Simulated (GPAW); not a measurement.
# GaP (F-43m) in GPAW: settings compared

One crystal, GaP, is run at these levels: PBE, LDA, PBEsol; tasks: relaxation of the atoms, relaxation of cell and atoms.

Program: GPAW 26.7.0. These are calculated values, not measurements. Logs are shortened: lines on timing, memory, paths and dates and some standing lists are left out, and cuts for length are marked. The log counts tension as positive stress, the text compression.

## (1) The structure

It takes space group F-43m (No. 216, cubic). The conventional cell has a = 5.451 Å, b = 5.451 Å, c = 5.451 Å, α = 90.00°, β = 90.00°, γ = 90.00°. Ga (site symmetry -43m) has 4 P at 2.36 Å as nearest neighbours. P (site symmetry -43m) has 4 Ga at 2.36 Å as nearest neighbours.

## (2) Relaxation of the atoms, PBE (strain = -0.01)

Contents of run.py:

```python
from ase.io import read, write
from ase.optimize import BFGS
from gpaw import GPAW, PW

atoms = read('GaP.xyz')

calc = GPAW(mode=PW(600),
            xc='PBE',
            kpts={'size': (8, 8, 8), 'gamma': True},
            occupations={'name': 'fermi-dirac', 'width': 0.05},
            nbands=11,
            convergence={'density': 1e-05, 'forces': 0.0001},
            maxiter=150,
            txt='gpaw.txt')
atoms.calc = calc
opt = BFGS(atoms, trajectory='relax.traj', logfile='-')
done = opt.run(fmax=0.02, steps=60)
calc.write('gs.gpw')
write('result.traj', atoms)
print('Converged:', done)
print('Cell:', atoms.cell.cellpar().round(4))
print('Volume:', round(atoms.get_volume(), 4))
print(atoms.get_scaled_positions().round(5))
```

Contents of GaP.xyz:

```xyz
2
Lattice="0.0000000000 2.7252500000 2.7252500000 2.6979975000 0.0000000000 2.7252500000 2.6979975000 2.7252500000 0.0000000000" Properties=species:S:1:pos:R:3 pbc="T T T"
Ga     0.0000000000      0.0000000000      0.0000000000
P      4.0469962500      4.0878750000      4.0878750000
```

Potentials or basis: GPAW PAW data sets (gpaw-data 1.2.1), pw.

Started as:

```sh
OMP_NUM_THREADS=1 python run.py
```

gpaw.txt:

```text
__  _  _
 | _ |_)|_||  |
 |__||  | ||/\| - 26.7.0

Input parameters:
  mode=PW(ecut=600.0),
  convergence={'density': 1e-05, 'forces': 0.0001},
  kpts=MonkhorstPack(size=(8, 8, 8), gamma=True),
  maxiter=150,
  nbands=11,
  occupations=Occupations(name='fermi-dirac', width=0.05),
  xc=XC(name='PBE')

Diagonalizing LCAO Hamiltonian
Converting LCAO to pw mode

                    P

       Ga

Atoms  # Å, Bohr magnetons
|   | symbol |        x |        y |        z |    initial magnetic moments |
|---|--------|----------|----------|----------|-----------------------------|
| 0 |     Ga | 0.000000 | 0.000000 | 0.000000 | ( 0.0000,  0.0000,  0.0000) |
| 1 |      P | 4.046996 | 4.087875 | 4.087875 | ( 0.0000,  0.0000,  0.0000) |

Unit cell  # Å
| periodic |        x |        y |        z |  lengths |    angles |
|----------|----------|----------|----------|----------|-----------|
|      yes | 0.000000 | 2.725250 | 2.725250 | 3.854086 | 60.331898 |
|      yes | 2.697998 | 0.000000 | 2.725250 | 3.834864 | 59.834051 |
|      yes | 2.697998 | 2.725250 | 0.000000 | 3.834864 | 59.834051 |

Number of symmetries: 8
Symmetry operations  # r_c * U_cc + t_c -> r_c
|   | kind |            matrix            |
|---|------|------------------------------|
| 0 |  E   |  1, 0, 0,  0, 1, 0,  0, 0, 1 |
| 1 |  σ   |  1, 0, 0,  0, 0, 1,  0, 1, 0 |
| 2 |  C2  |  0, 1,-1,  1, 0,-1,  0, 0,-1 |
| 3 |  S4  |  0, 1,-1,  0, 0,-1,  1, 0,-1 |
| 4 |  S4  |  0,-1, 1,  1,-1, 0,  0,-1, 0 |
| 5 |  C2  |  0,-1, 1,  0,-1, 0,  1,-1, 0 |
| 6 |  σ   | -1, 0, 0, -1, 1, 0, -1, 0, 1 |
| 7 |  C2  | -1, 0, 0, -1, 0, 1, -1, 1, 0 |

BZ-sampling:
  Number of BZ points: 512
  Number of IBZ points: 59

  Monkhorst-Pack size: [8, 8, 8]
  Monkhorst-Pack shift: [0.0625, 0.0625, 0.0625]

K-points  # in reciprocal-cell coordinates
|     |                                coordinates |     weight |
|-----|--------------------------------------------|------------|
|   0 | (  0.00000000,   0.00000000,   0.00000000) | 0.00195312 |
|   1 | (  0.00000000,   0.12500000,   0.12500000) | 0.00390625 |
|   2 | (  0.00000000,   0.25000000,   0.25000000) | 0.00390625 |
|   3 | (  0.00000000,   0.37500000,   0.37500000) | 0.00390625 |
|   4 | (  0.00000000,   0.50000000,   0.50000000) | 0.00195312 |
|   5 | (  0.12500000,   0.12500000,   0.00000000) | 0.00781250 |
|   6 | (  0.12500000,   0.12500000,   0.12500000) | 0.01562500 |
|   7 | (  0.12500000,   0.25000000,   0.12500000) | 0.01562500 |
|   8 | (  0.12500000,   0.25000000,   0.25000000) | 0.01562500 |
|   9 | (  0.12500000,   0.37500000,   0.25000000) | 0.01562500 |
| ... |                                            |            |
|  58 | (  0.50000000,   0.50000000,   0.50000000) | 0.00781250 |

Plane wave coefficients: 1363
Cutoff: 600.0 eV

Spin-components: 1 (collinear spins)
Bands:           11
Projectors:      10
Spin-degeneracy: 2
Datatype:        complex128

Parallelization:
  kpt:    1
  domain: 1
  band:   1

Density:
  Valence electrons: 8.0
  Components: 1
  Grid points: [24 24 24]
  Charge: 0.0  # |e|

Potential:
  Grid points: [24 24 24]

species:
  Ga:
    name:    Gallium
    Z:       31.0
    valence: 3
    core:    28
    charge:  0.0  # [|e|]
    compensation charges:
      type: gauss
      rc: 0.37  # [Å]
      lmax: 2
    cutoffs:
      filter: 2.06  # [Å]
      core: 4.17  # [Å]
    projectors
    | kind |    occ | energy [eV] | rcut [Å] |
    |------|--------|-------------|----------|
    |   4s |  2.000 |      -8.945 |    1.164 |
    |   4p |  1.000 |      -2.580 |    1.164 |
    |    s |        |      18.266 |    1.164 |
    |    p |        |      24.631 |    1.164 |
    |    d |        |       0.000 |    1.164 |

    Using partial waves for Ga as LCAO basis

  P:
    name:    Phosphorus
    Z:       15.0
    valence: 5
    core:    10
    charge:  0.0  # [|e|]
    compensation charges:
      type: gauss
      rc: 0.30  # [Å]
      lmax: 2
    cutoffs:
      filter: 1.69  # [Å]
      core: 1.81  # [Å]
    projectors
    | kind |    occ | energy [eV] | rcut [Å] |
    |------|--------|-------------|----------|
    |   3s |  2.000 |     -13.968 |    0.953 |
    |   3p |  3.000 |      -5.506 |    0.953 |
    |    s |        |      13.244 |    0.953 |
    |    p |        |      21.705 |    0.953 |
    |    d |        |       0.000 |    0.953 |

    Using partial waves for P as LCAO basis

Reference energy: -62187.585188  # eV

eigensolver:
  PPCG
  Converge bands: occupied
  niter=2

density mixing:
  MSR1-Mixer
  Pratt-step length: 0.05
  Maximum mixing coefficient: 0.75
  Old densities: 10
  SVD Regularization: 0.005
  Good broyden scale: 1.0
  Trust region scale: 1.0
  Backstep threshold: 4.0
  History deletion threshold: 6.0
  Fourier metric: weight=20.0, sigma=0.015

occupation numbers:
  Fermi-Dirac:
    width: 0.0500  # eV

poisson solver:
  ecut: 4800.0  # eV

xc functional:
  name: PBE with 2 nearest neighbor stencil

convergence criteria:
- Maximum integral of absolute [dens]ity change: 1e-05 electrons / valence electron
- Maximum change in the atomic [forces] across last 2 cycles: 0.0001 eV/Ang OR
Maximum error relative to the maximum force is below inf
- Maximum [total energy] change in last 3 cyles: 0.0005 eV / valence electron
- Maximum integral of absolute [eigenst]ate change: 4e-08 eV^2 / valence electron
maximum number of iterations: 150

SCF iterations
|iter     | |      energy | eigst |  dens |force |
|---------|-|-------------|-------|-------|------|
|iter:   1| |   -9.207082 | -0.27 |       |      |
|iter:   2| |   -9.172851 | -2.34 | -0.83 |      |
|iter:   3| |   -9.022621 | -1.87 | -0.87 |      |
|iter:   4| |   -9.023832 | -3.44 | -1.52 |      |
|iter:   5| |   -9.024142c| -4.34 | -2.05 |      |
|iter:   6| |   -9.024179c| -5.61 | -2.79 |      |
|iter:   7| |   -9.024179c| -7.19 | -3.79 |      |
|iter:   8| |   -9.024179c| -7.57c| -4.35 |      |
|iter:   9| |   -9.024179c| -8.64c| -5.35c|      |
|iter:  10| |   -9.024179c| -9.18c| -5.90c|-16.47c|

Converged in 10 steps
Energy contributions relative to reference atoms: (reference = -62187.585188)

Energy contributions:
  Kinetic:          25.919589
  Coulomb:         -22.690272
  Zero:              0.014892
  External:          0.000000
  Xc:              -12.268389
  Entropy:          -0.000000
  Spinorbit:         0.000000
  ----------------------------
  Free energy:      -9.024179
  Extrapolated:     -9.024179

dipole moment: (-10.698825, -10.806894, -10.806894)  # |e|*Ang

Fermi level: 5.852
Eigenvalues  # (at kpt = [0.000, 0.000, 0.000])
| band index |      eig [eV] | occ [0-2] |
|------------|---------------|-----------|
|          0 |        -7.478 |     2.000 |
|          1 |         5.041 |     2.000 |
|          2 |         5.041 |     2.000 |
|          3 |         5.098 |     2.000 |
|          4 |         7.039 |     0.000 |
|          5 |         8.976 |     0.000 |
|          6 |         8.998 |     0.000 |
|          7 |         8.998 |     0.000 |
|          8 |        13.982 |     0.000 |
|          9 |        14.685 |     0.000 |
|         10 |        14.859 |     0.000 |

Gap: 1.556 eV
Transition (v -> c):
  (s=0, k=0, n=3, [0.00, 0.00, 0.00]) -> (s=0, k=3, n=4, [0.00, 0.38, 0.38])
Direct/indirect transitions are different
Direct gap: 1.941 eV
Transition at: (s=0, k=0, n=3, [0.00, 0.00, 0.00])

Forces  # eV/Ang
|        x |        y |        z |
|----------|----------|----------|
|  0.00000 |  0.00000 |  0.00000 |  # Ga   0
| -0.00000 | -0.00000 | -0.00000 |  # P    1

# Writing to gs.gpw (mode='')
```

It took 20 s on 1 thread of Arm Neoverse V1, shared host; peak memory 0.15 GiB.

What came out:

```
Free energy            : -9.0242 eV
Band gap on the k mesh : 1.56 eV, indirect (least direct gap 1.94 eV)
```

Final structure:
```
Ga P
1.0
     0.00000    2.72525    2.72525
     2.69800    0.00000    2.72525
     2.69800    2.72525    0.00000
Ga P
1 1
Direct
  0.00000 0.00000 0.00000
  0.75000 0.75000 0.75000
```

Caveat: the data sets keep Ga 3d, Li 1s and Be 1s frozen, and some such compounds lay over 1.5 % in volume off other programs; the density grid can change from cell to cell, which puts small steps into energies and stress; the relaxation stopped at its first step, so nothing moved; the real-space grid changes only in steps as the cell moves. A k mesh can miss the band edges.

## (3) Relaxation of cell and atoms, LDA

Edit run.py of step 2 so:

```diff
@@ -1 +1,2 @@
+from ase.filters import FrechetCellFilter
 from ase.io import read, write
@@ -4,6 +5,6 @@
 
-atoms = read('GaP.xyz')
+atoms = read('POSCAR')
 
 calc = GPAW(mode=PW(600),
-            xc='PBE',
+            xc='LDA',
             kpts={'size': (8, 8, 8), 'gamma': True},
@@ -15,3 +16,3 @@
 atoms.calc = calc
-opt = BFGS(atoms, trajectory='relax.traj', logfile='-')
+opt = BFGS(FrechetCellFilter(atoms), trajectory='relax.traj', logfile='-')
 done = opt.run(fmax=0.02, steps=60)
```

Contents of POSCAR:

```
GaP
1.0
    0.0000000000      2.7252500000      2.7252500000
    2.7252500000      0.0000000000      2.7252500000
    2.7252500000      2.7252500000      0.0000000000
Ga P
1 1
Direct
    0.0000000000      0.0000000000      0.0000000000
    0.7500000000      0.7500000000      0.7500000000
```

Potentials or basis: the program's PAW data sets (release 1.2.1) made for this functional, pw.

Started as:

```sh
OMP_NUM_THREADS=1 python run.py
```

It took 26 s on 1 thread of Arm Neoverse V1, shared host; peak memory 0.16 GiB.

Results (log left out):

```
Free energy                            : -10.3627 eV
Relaxed volume                         : 20.07 Å³/atom
Relaxed cell                           : a = 3.843 Å, b = 3.843 Å, c = 3.843 Å, α = 60.00°, β = 60.00°, γ = 60.00°
Space group after relaxing (to 0.05 Å) : F-43m (No. 216)
Energy gained by relaxing              : 0.4 meV/atom
Ionic steps                            : 3
Pressure after relaxing                : 0.0 GPa
Band gap on the k mesh                 : 1.50 eV, indirect (least direct gap 1.76 eV)
```

The path:
```csv
step,energy change (eV),largest force (eV/Å),pressure (GPa),volume (Å³)
1,0.0000,0.0000,-0.77,40.48
2,-0.0003,0.0000,-0.58,40.40
3,-0.0008,0.0000,0.01,40.14
```

Final structure:
```xyz
2
Lattice="0.0000 2.7175 2.7175 2.7175 0.0000 2.7175 2.7175 2.7175 0.0000" Properties=species:S:1:pos:R:3 pbc="T T T"
Ga    0.0000    0.0000    0.0000
P     4.0763    4.0763    4.0763
```

Levels at points of the mesh, in eV from the valence-band top:
```
           k point  band 1  band 2  band 3  band 4  band 5  band 6  band 7
(0.00, 0.00, 0.00)  -12.55    0.00    0.00    0.00    1.76    3.83    3.83
(0.50, 0.50, 0.00)   -9.67   -6.86   -2.72   -2.72    1.50    1.70   10.56
(0.50, 0.50, 0.50)  -10.58   -6.73   -1.13   -1.13    1.58    4.67    4.67
```

Caveat: the data sets keep Ga 3d, Li 1s and Be 1s frozen, and some such compounds lay over 1.5 % in volume off other programs; the real-space grid changes only in steps as the cell moves.

(Continued in part 2 of 2.)
